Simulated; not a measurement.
AlNi3: the effect of fixed moment

Crystal: AlNi3.

```
CELL_PARAMETERS angstrom
3.52305 0.00000 0.00000
0.00000 3.52305 0.00000
0.00000 0.00000 3.52305
ATOMIC_POSITIONS crystal
Ni 0.50000 0.50000 0.00000
Ni 0.50000 0.00000 0.50000
Ni 0.00000 0.50000 0.50000
Al 0.00000 0.00000 0.00000
```

The cell is a database's computed one.

Alike in all runs:

```yaml
Program: an electronic-structure code
Task: single point
Functional: PBEsol
Potentials_or_basis: built-in PAW
Cutoff: "420 eV (not typed: the program's choice for these potentials)"
k_mesh: 6 × 6 × 6
Occupations: fermi-dirac, width 0.05 eV
```

| fixed moment | spin | starting moments | energy over the lowest run (meV/atom) | pressure (GPa) |
| --- | --- | --- | --- | --- |
| 0 | collinear spin, program default start | - | 4.4 | -0.8 |
| 0.8 | collinear spin, ferromagnetic start | [0.2666666667, 0.2666666667, 0.2666666667, 0.0] μB | 0.0 | -0.5 |
| 1.5 | collinear spin, ferromagnetic start | [0.5, 0.5, 0.5, 0.0] μB | 47.4 | 0.7 |
| 2.2 | collinear spin, ferromagnetic start | [0.7333333333, 0.7333333333, 0.7333333333, 0.0] μB | ? | ? |
| 3 | collinear spin, ferromagnetic start | [1.0, 1.0, 1.0, 0.0] μB | 276.4 | 6.4 |
| 3.8 | collinear spin, ferromagnetic start | [1.2666666667, 1.2666666667, 1.2666666667, 0.0] μB | 499.8 | 10.5 |
| 4.5 | collinear spin, ferromagnetic start | [1.5, 1.5, 1.5, 0.0] μB | 768.7 | 14.6 |
| 6 | collinear spin, ferromagnetic start | [2.0, 2.0, 2.0, 0.0] μB | 1605.7 | 29.1 |

Problem. What does the run with fixed moment 2.2 give?

Solution. Energy over the lowest run 127.8 meV/atom; pressure 2.9 GPa.

Worked out: A parabola through the other rows of the energy over the lowest run, of slope 164 meV/atom per unit of fixed moment there, gives 101.0 meV/atom, against the run's 127.8. A parabola through the other rows of the pressure, of slope 3.47 GPa per unit of fixed moment there, gives 2.6 GPa, against the run's 2.9.

Caveats: the total moment is fixed, so each spin has its own Fermi level; the PAW data sets come from PBE, with cores solved anew for the run's functional, which leaves a small shift of forces and pressure; the thresholds are loose for stress; the pressure on the cell as given is tens of GPa (some runs).

Time and hardware: 8 timed runs behind this (PBEsol single point; inputs of 4 atoms) took 0.91 to 1.4 s of wall time each (median 1.2 s), on 2 threads of Intel Xeon 6975P-C (Granite Rapids). Launch command: `dft run input.yaml --threads 2 --pin off --max-ram 5632MiB --backend cpu --events-out ev --progress --plain --runs-dir out`. The hosts were shared with other jobs. The program was a development build.
